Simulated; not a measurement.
TiAs:

```
As Ti
1.0
     3.65000    0.00000    0.00000
    -1.82500    3.16099    0.00000
     0.00000    0.00000   12.30000
As Ti
4 4
Direct
  0.66667 0.33333 0.25000
  0.33333 0.66667 0.75000
  0.00000 0.00000 0.50000
  0.00000 0.00000 0.00000
  0.66667 0.33333 0.87500
  0.33333 0.66667 0.37500
  0.66667 0.33333 0.62500
  0.33333 0.66667 0.12500
```

Base run:

- Program: an electronic-structure code
- Functional: PBEsol
- Potentials or basis: built-in PAW
- Cutoff: 420 eV
- Density cutoff: 1680 eV
- k mesh: 8 × 8 × 3
- Occupations: fermi-dirac, width 0.05 eV
- Spin: no spin polarisation
- Hubbard terms: Ti d U = 2 eV

Its results: band gap on the k mesh none (metal or under the smearing width); pressure -4.1 GPa; largest force 0.739 eV/Å.

Task: The run is repeated on the same cell with these changes: hubbard terms from Ti d U = 2 eV to Ti d U = 6 eV. What comes out?

Result: Band gap on the k mesh none (metal or under the smearing width); pressure 4.2 GPa; largest force 0.654 eV/Å.

Caveats: U without spin polarisation on a metal has little footing; the PAW data sets come from PBE, with cores solved anew for the run's functional, which leaves a small shift of forces and pressure; the U is typed as a test and isn't derived for this compound.

Not every run made on this cell is shown here.

Cost: of two timed runs behind this (PBEsol+U band structure; inputs of 8 atoms), the shorter took 10 s of wall time and the longer 11 s, on 4 threads of Arm Neoverse V2. Launch command: `dft run input.yaml --threads 4 --pin off --max-ram 11264MiB --backend cpu --events-out ev --progress --plain --runs-dir out`. The hosts were shared, so the times are rough. The program was a development build.
